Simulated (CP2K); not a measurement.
NaCl:

```xyz
2
Lattice="3.9514 0.0000 0.0000 1.9757 3.4220 0.0000 1.9757 1.1407 3.2263" Properties=species:S:1:pos:R:3 pbc="T T T"
Cl    3.9514    2.2813    1.6132
Na    0.0000    0.0000    0.0000
```

The cell is a database's computed one.

Base run:

- Program: CP2K 2026.2
- Functional: AM05
- Potentials or basis: POTENTIAL_UZH Cl GTH-PBE-q7, Na GTH-PBE-q9; TZVP-MOLOPT-PBE-GTH basis
- Density cutoff: 19048 eV
- k mesh: 8 × 8 × 8
- Occupations: fermi-dirac, width 0.05 eV
- Spin: no spin polarisation

Its results: band gap on the k mesh 5.15 eV, direct; pressure 1.8 GPa.

Task: After a change of settings the same cell gave: band gap on the k mesh 5.09 eV, direct; pressure 1.6 GPa. Which change was it?
A. functional from AM05 to vdW-DF2
B. functional from AM05 to LDA
C. functional from AM05 to revPBE
D. functional from AM05 to PBEsol

Result: A.

Caveats: the potentials were made for another functional, which shifts forces and pressure; the basis of atomic orbitals isn't converged, which shifts pressures, moduli and gaps; the run breaks the cell's symmetry a little (some runs).

Not every run made on this cell is shown here.

Time and hardware: 7 timed runs behind this (inputs of 2 atoms) took 28 to 58 s of wall time each (median 35 s), on 1 to 2 threads of AMD EPYC 9R14 (Zen 4) or Arm Neoverse V1. Among them: LDA single point, 28 s on one thread; vdW-DF2 single point, 39 s on one thread. Each time covers all that its run computed. The hosts were shared with other jobs, which can slow a run.
